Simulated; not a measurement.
This script makes an equation of state with a fit of Li3Pb, space group Fm-3m with the program's Python interface.

`eos_li3pb.py`
```python
'''Equation of state of Li3Pb.'''

import dft as az
from ase.eos import EquationOfState
from ase.units import GPa
import numpy as np

VECTORS = np.array([
    [0.0, 3.3435, 3.3435],
    [3.3435, 0.0, 3.3435],
    [3.3435, 3.3435, 0.0],
])
SITES = [
    ('Li', (0.5, 0.5, 0.5)),
    ('Li', (0.25, 0.25, 0.25)),
    ('Li', (0.75, 0.75, 0.75)),
    ('Pb', (0.0, 0.0, 0.0)),
]


def build(cell):
    crystal = az.Crystal(lattice=az.Lattice.of(cell))
    for symbol, position in SITES:
        crystal = crystal.atom(symbol, position)
    return crystal


def main() -> None:
    # uniform scaling of the cell
    volumes, energies = [], []
    for scale in np.linspace(0.94, 1.06, 7):
        cell = VECTORS * scale ** (1 / 3)
        calculation = (
            build(cell).calculation()
            .occupations('fermi_dirac', width=0.15)
            .basis(420)
            .functional('pbe')
            .kpoints(6, 6, 6)
        )
        data = calculation.run(threads=1).report
        volumes.append(abs(np.linalg.det(cell)) / len(SITES))
        energies.append(data['free_energy_ev'] / len(SITES))
        print(f'V = {volumes[-1]:8.4f} A^3/atom  F = {energies[-1]:.5f} eV/atom')

    eos = EquationOfState(volumes, energies, eos='murnaghan')
    v0, e0, bulk = eos.fit()
    print(f'V0 = {v0:.4f} A^3/atom, E0 = {e0:.5f} eV/atom, B = {bulk / GPa:.1f} GPa')


if __name__ == '__main__':
    main()
```

From its runs, with one value withheld:

| V (Å³/atom) | F less the lowest row shown (meV/atom) |
| --- | --- |
| 17.567 | 8.09 |
| 17.941 | 3.99 |
| 18.315 | ? |
| 18.688 | 0.07 |
| 19.062 | 0.00 |
| 19.436 | 1.03 |
| 19.810 | 3.06 |

What is the missing energy at 18.315 Å³ an atom?

A third-order Birch-Murnaghan fit, E = E0 + (9 V0 B0 / 16) [(t - 1)³ B' + (t - 1)² (6 - 4t)] with t = (V0/V)^(2/3), through the 6 rows shown gives V0 = 18.898 Å³, B0 = 24.9 GPa, B' = 3.86 and E0 = -0.11 meV. At V = 18.315 Å³, t = 1.02111, and the fit interpolates to 1.36 meV. The run gave 1.36 meV, a miss of 0.00 meV.

What to keep in mind:
- The mesh is modest for a metal, so energies can be off by several to tens of meV an atom and pressures by half a GPa or more; differences at equal mesh fare better.
- Spin-orbit coupling, which matters for elements this heavy, is left out.
- The starting cell is as deposited in a crystallographic database; the results hold for this polymorph, which needn't be the stable one.
- It ran for 4.1 s on 1 thread of Intel(R) Xeon(R) 6975P-C (Granite Rapids) (shared host), peak memory 0.41 GiB.
